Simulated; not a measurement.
How much do the gradients of KAlH4 depend on the method?

Cell: a Materials Project structure (computed, not necessarily an observed phase), ions relaxed with PBE at fixed cell.

Space group Pnma (No. 62); a = 8.7681, b = 5.7201, c = 7.2713 Å.

| site | Wyckoff | site symmetry | x | y | z |
| --- | --- | --- | --- | --- | --- |
| K | 4c | .m. | 0.8242 | 0.7500 | 0.8352 |
| Al | 4c | .m. | 0.5703 | 0.2500 | 0.8206 |
| H9 | 8d | 1 | 0.9201 | 0.9799 | 0.1876 |
| H17 | 4c | .m. | 0.7178 | 0.2500 | 0.9570 |
| H21 | 4c | .m. | 0.0900 | 0.7500 | 0.4333 |

One atom of each set is listed.

First run. The numbers come from a DFT calculation (PBE, plane waves and PAW, scalar-relativistic, 420 eV cutoff, Γ-centred 3×5×4 k-points, Fermi–Dirac smearing 0.02 eV).

```csv
site,V_zz (10²¹ V/m²),η
K,-0.60,0.64
Al,-0.38,0.66
H9,0.85,0.04
H17,0.87,0.03
H21,0.99,0.00
```

Second run. The same atoms and settings, except that the functional is LDA.

Task: Given the first result, estimate the second.

Result: 

```json
{"site": "K", "V_zz": "-0.54", "η": "0.62", "change of V_zz": "+0.06"}
{"site": "Al", "V_zz": "-0.38", "η": "0.64", "change of V_zz": "0.00"}
{"site": "H9", "V_zz": "0.84", "η": "0.04", "change of V_zz": "-0.01"}
{"site": "H17", "V_zz": "0.86", "η": "0.03", "change of V_zz": "-0.01"}
{"site": "H21", "V_zz": "0.98", "η": "0.00", "change of V_zz": "-0.01"}
```

The largest change of V_zz is on K, from -0.60 to -0.54. In per cent, |V_zz| changes by -9 on K, -1 on H (all sites that start above 0.5).

Timing: two timed runs behind this (inputs of 24 atoms) took 10 s of wall time each, on 4 threads of Intel Xeon Platinum 8259CL (Skylake/Cascade Lake) or Intel Xeon Platinum 8488C (Sapphire Rapids). Launch command: `dft run input.yaml --threads 4 --pin off --max-ram 10240MiB --backend cpu --events-out ev --progress --plain --runs-dir out`. The hosts were shared with other jobs. The program was a development build.
